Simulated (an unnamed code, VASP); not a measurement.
# Cross-check of GaP between VASP and the unnamed code, part 2 of 2

Wanted: the spread between two codes on one cell, functional and k mesh. The cell is taken from a series of runs on this material, whose earlier steps may have relaxed, scaled, displaced or heated it; both programs get it as it stands.

VASP 6.6.1 and the unnamed code.

So far, gap on the k-mesh: step 4 (side by side) 1.34.

## Step 6: VASP: single point, LDA, pair 2 (continued)

Level of this step: LDA; plane waves and PAW (Ga_d, P) (VASP).

Numbers of over 12 decimals in the logs are rounded to 6 here.

From OUTCAR (step 6):

```text
  Total       -0.2489614     -0.2489614     -0.5094028      0.0000000      0.0000000      0.0000000
  in kB      -10.0235644    -10.0235644    -20.5093355      0.0000000      0.0000000      0.0000000
  external PRESSURE =     -13.5188214 kB  Pullay stress =       0.0000000 kB

 POSITION                                       TOTAL-FORCE (eV/Angst)
 -----------------------------------------------------------------------------------
      0.00000      0.00000      0.00000         0.000000      0.000000      0.000000
      4.04700      4.04700      4.10014        -0.000000     -0.000000     -0.000000
 -----------------------------------------------------------------------------------
    total drift:                               -0.000001     -0.000001     -0.000000

  FREE ENERGIE OF THE ION-ELECTRON SYSTEM (eV)
  ---------------------------------------------------
  free  energy   TOTEN  =       -10.4428331076 eV

  energy  without entropy=      -10.4428331076  energy(sigma->0) =      -10.44283311

[... 1 part as in an earlier step ...]

[... 2 further parts left out ...]
[key lines of the parts left out:]
E-fermi :   5.4146
```

The run ends at a pressure of -1.35 GPa.

## Step 7: Side by side

Compared:

```
              quantity  unnamed  VASP  difference
        pressure (GPa)   -1.37  -1.35       -0.02
gap on the k mesh (eV)   1.400  1.404      -0.004
```

A gap on the mesh is an upper bound, since the band edges may lie between its points.

## Step 8: unnamed code: single point, LDA, pair 3

With cell and atoms fixed, the geometry can't cause a difference; cores, projectors, grids and the points listed under the comparison can. The cell compared in this pair holds 40.07 Å³, against 39.79 Å³ for the pair before.

The cell is taken from a series of runs on this material, whose earlier steps may have relaxed, scaled, displaced or heated it; both programs get it as it stands.

input.yaml reads:

```yaml
crystal:
  lattice:
    - [0.0, 2.6979975, 2.7525025]
    - [2.6979975, 0.0, 2.7525025]
    - [2.6979975, 2.6979975, 0.0]
  atoms:
    - { symbol: Ga, position: [0.0, 0.0, 0.0] }
    - { symbol: P, position: [0.75, 0.75, 0.75] }
kpoints:
  mp_grid: { grid: [8, 8, 8] }
hamiltonian:
  xc: lda
scf:
  occupations: { method: fermi_dirac, width: 0.02 }
  n_extra_bands: 4
output:
  eigenvalues: true
  forces: true
  stress: true
```

Command:

```console
$ dft run input.yaml --threads 14 --pin off --max-ram 73728MiB --backend cpu --events-out ev --progress --plain --runs-dir out
```

The log of the run:

```text
[...]
Crystal: 2 atoms, lattice volume = 40.072 Å³
Basis set: ecut = 420 eV, 773 PW (Γ)
Bands: 13, of which v1, the nominal top of the filled ones, is band 9 counted from 1 (8 counted from 0)
Symmetry: 8 space group operations
[...]
k-points: 59 of 512 (time reversal used)
[...]
--- Band table (eV; the first three rows and the last of 59) ---
  k-point 0: bands = [... 5 lower, -5.6254, 6.8909, 7.0090, 7.0090, 8.6592, 10.7415, 10.7415, 10.7861]
  k-point 1: bands = [... 5 lower, -5.4205, 5.2900, 6.6852, 6.7800, 9.3027, 11.1030, 11.1062, 11.3457]
  k-point 2: bands = [... 5 lower, -4.8379, 3.0109, 6.2239, 6.3535, 8.9882, 11.5949, 11.6503, 13.2012]
  k-point 58: bands = [... 5 lower, -2.6397, -0.0162, 4.3203, 4.3203, 8.5420, 8.7672, 17.4786, 17.4786]
[key lines of the parts left out:]
SCF converged after 6 iterations
Free energy (F): -4433.757329 eV
Fermi energy:    7.688409 eV
P = ⅓ Tr σ = -1.9504 GPa (-19.504 kbar)
```

The job ended after 0.5 s (14 threads of Arm Neoverse V2, shared host; peak memory 0.38 GiB).

Between step 4 and this run (cell volume -2.2 %) the value for the gap on the k-mesh moves from 1.34 to 1.38.

## Step 9: VASP: single point, LDA, pair 3

The same cell, functional (in two slightly different forms), mesh and smearing now go to VASP, with its own data sets.

INCAR reads:

```
SYSTEM = GaP
PREC = Accurate
ENCUT = 500
EDIFF = 1E-06
NELM = 120
ISMEAR = -1
SIGMA = 0.02
LREAL = .FALSE.
ALGO = Normal
GGA = PW92
NBANDS = 15
LORBIT = 11
LWAVE = .FALSE.
LCHARG = .FALSE.
ISIF = 2
LASPH = .TRUE.
GGA_COMPAT = .FALSE.
EFERMI = MIDGAP
```

POSCAR reads:

```
GaP
1.0
    0.0000000000      2.6979975000      2.7525025000
    2.6979975000      0.0000000000      2.7525025000
    2.6979975000      2.6979975000      0.0000000000
Ga P
1 1
Direct
    0.0000000000      0.0000000000      0.0000000000
    0.7500000000      0.7500000000      0.7500000000
```

KPOINTS reads:

```
Automatic mesh
0
Gamma
8 8 8
0 0 0
```

Potentials, in the order of the species: Ga_d and P (LDA family, release 64).

Command:

```console
$ mpirun -np 1 vasp_std
```

The log of the run:

```text
[... set-up lines as in an earlier step ...]
 entering main loop
       N       E                     dE             d eps       ncg     rms          rms(c)
DAV:   1     0.798386614018E+02    0.79839E+02   -0.89963E+03  1802   0.168E+03
DAV:   2    -0.451298516919E+01   -0.84352E+02   -0.80713E+02  2029   0.317E+02
DAV:   3    -0.106551283849E+02   -0.61421E+01   -0.61198E+01  2232   0.681E+01
DAV:   4    -0.107610992276E+02   -0.10597E+00   -0.10594E+00  2150   0.979E+00
[...]
DAV:  10    -0.104385365590E+02    0.38848E-06   -0.49580E-05  2687   0.835E-02    0.254E-02
DAV:  11    -0.104385427837E+02   -0.62247E-05   -0.83745E-06  2261   0.438E-02    0.705E-03
DAV:  12    -0.104385425899E+02    0.19386E-06   -0.44354E-07  1480   0.761E-03
   1 F= -.10438543E+02 E0= -.10438543E+02  d E =-.204233E-16
```

OUTCAR, selected parts (step 9):

```text
  Total       -0.3477725     -0.3477725     -0.7537510      0.0000000      0.0000000      0.0000000
  in kB      -13.9048097    -13.9048097    -30.1368387      0.0000000      0.0000000      0.0000000
  external PRESSURE =     -19.3154860 kB  Pullay stress =       0.0000000 kB

 POSITION                                       TOTAL-FORCE (eV/Angst)
 -----------------------------------------------------------------------------------
      0.00000      0.00000      0.00000         0.000000      0.000000      0.000000
      4.04700      4.04700      4.12875        -0.000000     -0.000000     -0.000000
 -----------------------------------------------------------------------------------
    total drift:                               -0.000001     -0.000001     -0.000000

  FREE ENERGIE OF THE ION-ELECTRON SYSTEM (eV)
  ---------------------------------------------------
  free  energy   TOTEN  =       -10.4385425899 eV

  energy  without entropy=      -10.4385425899  energy(sigma->0) =      -10.43854259

[... 1 part as in an earlier step ...]

[... 2 further parts left out ...]
[key lines of the parts left out:]
E-fermi :   5.3442
```

The run ends at a pressure of -1.93 GPa.

## Step 10: Comparison

Compared:

```
              quantity  unnamed  VASP  difference
        pressure (GPa)   -1.95  -1.93       -0.02
gap on the k mesh (eV)   1.377  1.381      -0.004
```

A gap on the mesh is an upper bound, since the band edges may lie between its points.

## Step 11: Outcome

* difference in gap on the k mesh (single point, LDA, pair 1): -0.0041 eV
* difference in gap on the k mesh (single point, LDA, pair 2): -0.0043 eV
* difference in gap on the k mesh (single point, LDA, pair 3): -0.0043 eV

The difference in gap on the k mesh is -0.0043 eV (single point, LDA, pair 3), within the 0.08 eV picked in this series as the mark of a large difference. 5 further pairs of this series are not shown here. Such differences can come from data sets, numerical settings and the points named under the comparisons, not from the functional's error against experiment.

[Lines on the potential files, build, host, timing and source positions are cut from VASP's logs without a mark.]

[Logs are printed without paths, hosts, clocks, repeated set-up lines and the standing remarks that a program may print on its own settings, such as how far it seeks lower states.]

[Hosts, paths, dates, database ids (printed as entryN), source tags and the programs' standing remarks are cut or masked in the printed files.]

[VASP runs that did not converge can be left out without a line of their own.]
